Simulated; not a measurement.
EuS: frozen-core PAW against all-electron methods

```
CELL_PARAMETERS angstrom
-0.04468 2.97850 2.97850
2.97850 -0.04468 2.97850
2.93382 2.93382 0.00000
ATOMIC_POSITIONS crystal
Eu 0.00000 0.00000 0.00000
S 0.50000 0.50000 0.50000
```

Atoms are numbered in the order listed.

Conventional cell: a = 4.149 Å, b = 4.275 Å, c = 5.957 Å, α = 90.00°, β = 90.00°, γ = 90.00°. Around Eu (atom 1) lie 6 S at 2.98 Å. S (atom 2) is surrounded by 6 Eu at 2.98 Å.

The cell is COD entry 1010394, as deposited and not checked against the literature; nothing was relaxed. It is an old determination, and later ones may differ. The listed cell was then made from it by scaling, straining or moving an atom.

Where the f shell is localised, expect the real compound to differ from this run without U.

Other magnetic orders may lie lower; this is the state that the run reached.

Spin–orbit coupling is left out, though it moves levels of the heavy atoms by tenths of an eV or more.

Methods: DFT, PBE, PAW with the program's default frozen-core files, scalar-relativistic; DFT, PBE, all-electron PAW with datasets made for the crystal, scalar-relativistic; DFT, PBE, all-electron LAPW, scalar-relativistic.

For PAW: a Γ-centred 10×10×10 k mesh, Fermi–Dirac smearing of 0.05 eV, cutoff 420 eV, spin-polarised from start moments Eu1 7 μB. The crystal-made all-electron datasets (AE datasets) take a cutoff of 280 eV at this cell. LAPW targets a basis error of 0.25 meV/atom. The runs share mesh, smearing and spin set-up. Plane-wave (PAW) pressures include the program's estimate of the Pulay term.

Stress and pressure are positive in compression.

The change that made this cell: xy engineering shear strain of -3 %.

```csv
quantity,PAW,AE datasets,LAPW
pressure (GPa),-2.49,-2.39,-2.39
stress xy (GPa),0.85,0.85,0.85
moment of the cell (μB),6.985,6.986,6.986
```

PAW's pressure differs from the LAPW value by -0.10 GPa.

Timing: 3 timed runs behind this (inputs of 2 atoms) took 32 s to 2.7 min of wall time each, on one thread (processor not recorded). Launch command: `dft run input.yaml --threads 1 --pin off --max-ram 3072MiB --backend cpu --events-out ev --progress --plain --runs-dir out`. The program was a development build.
